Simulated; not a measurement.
## A point defect in AlGaN2

These are results of an electronic-structure code, DFT PBE, scalar-relativistic, plane waves, PAW, not measurements. Settings: 420 eV cutoff, 2×2×2 k-mesh, shifted by half a step, Gaussian smearing of 0.01 eV, collinear spin.

Host crystal, relaxed:

```
CELL_PARAMETERS angstrom
3.17222 0.00000 0.00000
-1.58611 2.74722 0.00000
0.00000 0.00000 5.14278
ATOMIC_POSITIONS crystal
Al 0.00000 0.00000 0.99930
Ga 0.66667 0.33333 0.49727
N 0.66667 0.33333 0.11166
N 0.00000 0.00000 0.62817
```

Supercell of 36 atoms, rows in host cell vectors: 1 2 -1; 1 -1 -1; -2 -1 -1. Atoms relax at the host's cell, keeping the symmetry that the supercell leaves at the site. The cell is small, so energies carry finite-size errors of tenths of an eV. The host's Kohn–Sham gap is 2.69 eV. Atoms are taken from and returned to the elements' standard states. Charged cells are corrected for image charges with the computed static dielectric tensor (mean 9.7) and aligned with the host's potential at far atoms (alignment terms reach 0.21 eV; the program doubts the alignment in some charges, where it is up to 0.21 eV). No band-filling term is added, and the Fermi level counts from the host's valence band top.

The defect is a foreign atom on an Al site at (0.000, 0.000, 0.999) of the host cell.

| charge | E_f at the valence band top (eV) | over the neutral state (eV) | moment (μB) | largest move (Å) | atoms near the site |
| --- | --- | --- | --- | --- | --- |
| +1 | 4.43 | -0.41 | 1.00 | 0.08 | 1 N at 1.85 Å, 3 N at 1.90 Å |
| 0 | 4.85 | 0.00 | 4.00 | 0.05 | 1 N at 1.95 Å, 3 N at 1.97 Å |
| -1 | 6.23 | 1.38 | 3.00 | 0.12 | 1 N at 2.01 Å, 3 N at 2.03 Å |

Among the charges computed the stable one is +1 at the valence band top, changing to 0 at 0.41 eV, changing to -1 at 1.38 eV. In charge +1, 0 the cell has partly filled bands: a level of the defect may be part filled, the carrier may sit in the host's bands, or levels may cross between the k points, so transitions that involve it are doubtful.

Q: Which element is it? Judge by the nearest distance in charge 0 and covalent radii.
A. Be
B. Re
C. Ru
D. Co
E. H

A: D. The nearest neighbour is N at 1.95 Å, and the summed covalent radii with N are 1.67 Å for Be, 1.97 Å for Co, 1.02 Å for H, 2.22 Å for Re, 2.17 Å for Ru, so Co fits best. Bonds can miss such sums by a tenth of an ångström or more.

Run times: 8 of the runs behind this took 1.9 to 99 s of wall time each (median 36 s), on 1 to 4 threads of Arm Neoverse V1 (where recorded). Among them: PBE single point, 8.2 s on 4 threads; PBE relaxation (3 runs), 84 to 99 s each on 4 threads. Launch command of the longest: `dft run input.yaml --threads 4 --pin off --max-ram 6144MiB --backend cpu --events-out ev --progress --plain --runs-dir out`. The times give a sense of scale, and aren't a controlled comparison. Some machines were shared, and the program was a development build.
